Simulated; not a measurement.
## Cu3Pd under changes of volume

One of the cells (12.561 Å³/atom); the others are scaled copies at fixed shape and fractional positions:

```
CELL_PARAMETERS angstrom
3.69000 0.00000 0.00000
0.00000 3.69000 0.00000
0.00000 0.00000 3.69000
ATOMIC_POSITIONS crystal
Pd 0.00000 0.00000 0.00000
Cu 0.50000 0.50000 0.00000
Cu 0.50000 0.00000 0.50000
Cu 0.00000 0.50000 0.50000
```

```yaml
Program: an electronic-structure code
Functional: PBE
Potentials_or_basis: built-in PAW
Cutoff: "420 eV (not typed: the program's choice for these potentials)"
k_mesh: 7 × 7 × 7
Occupations: fermi-dirac, width 0.05 eV
Spin: no spin polarisation
```

| volume (Å³/atom) | energy over the lowest point (meV/atom) | pressure (GPa) |
| --- | --- | --- |
| 11.807 | 49.31 | 16.2 |
| 12.058 | ? | ? |
| 12.310 | 12.68 | 7.6 |
| 12.561 | 3.69 | 4.0 |
| 12.812 | 0.00 | 0.8 |
| 13.063 | 1.01 | -2.0 |
| 13.315 | 6.18 | -4.5 |

Problem. What does the run at 12.058 Å³/atom give?

Solution. Energy over the lowest point 27.64 meV/atom; pressure 11.6 GPa.

Worked out: A Birch-Murnaghan fit of order 3 (a polynomial in V^(-2/3)) to the other rows has its minimum at 12.88 Å³/atom with B0 = V·E''(V) = 148 GPa and B' = 5.1. It gives 27.66 meV/atom at 12.058 Å³/atom, against the run's 27.64, and -dE/dV = 11.6 GPa, against 11.6.

Energies are extrapolated to zero smearing.

Timing: 7 timed runs behind this (PBE single point; inputs of 4 atoms) took 1.2 to 1.6 s of wall time each (median 1.6 s), on 2 threads of Arm Neoverse V2. Launch command: `dft run input.yaml --threads 2 --pin off --max-ram 5120MiB --backend cpu --events-out ev --progress --plain --runs-dir out`. The hosts were shared, so the times are rough. The program was a development build.
